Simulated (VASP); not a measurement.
Crystal: MgTe.

```
CELL_PARAMETERS angstrom
4.52000 0.00000 0.00000
-2.26000 3.91443 0.00000
0.00000 0.00000 7.33000
ATOMIC_POSITIONS crystal
Te 0.66667 0.33333 0.88500
Te 0.33333 0.66667 0.38500
Mg 0.66667 0.33333 0.50000
Mg 0.33333 0.66667 0.00000
```

| Quantity | Value |
| --- | --- |
| Program | VASP 6.6.1 |
| Task | single point |
| Functional | PBE |
| Potentials or basis | VASP PAW PBE potentials, release 64 (Te, Mg) |
| Cutoff | 520 eV |
| k mesh | 7 × 7 × 4 |
| Occupations | fermi-dirac, width 0.05 eV |
| Spin | no spin polarisation |

On this cell: pressure 2.4 GPa; largest force 0.235 eV/Å; band gap on the k mesh 2.55 eV, direct.

The same run follows on a disturbed copy (atoms moved at random, drawn with an rms of 0.05 Å):

```xyz
4
Lattice="4.5200 0.0000 0.0000 -2.2600 3.9144 0.0000 0.0000 0.0000 7.3300" Properties=species:S:1:pos:R:3 pbc="T T T"
Te    2.2785    1.3147    6.5512
Te    0.0286    2.6116    2.7888
Mg    2.2627    1.2591    3.6504
Mg   -0.0238    2.6745    0.0118
```

What changes?

The energy moves by +11.9 meV/atom; pressure 2.5 GPa; largest force 0.717 eV/Å; band gap on the k mesh 2.52 eV, direct.

Forces in eV/Å, atoms in the order of the input:
```
Te  -0.203  0.297 -0.620
Te  -0.121 -0.240  0.046
Mg   0.120  0.255  0.422
Mg   0.205 -0.312  0.152
```

Stress tensor (GPa, compression positive):
```
 2.35  0.13  0.28
 0.13  3.88 -0.06
 0.28 -0.06  1.38
```

Caveats: spin-orbit coupling is left out, which moves the levels of the heavy elements; an odd mesh through Γ misses points on the zone boundary, where band edges often lie (some runs).

Timing: of two timed runs behind this (PBE single point; inputs of 4 atoms), the shorter took 42 s of wall time and the longer 2.9 min, on one MPI rank of Intel Xeon Platinum 8488C (Sapphire Rapids). Launch command: `mpirun -np 1 vasp_std > vasp.out`. The hosts were shared, so the times are rough.
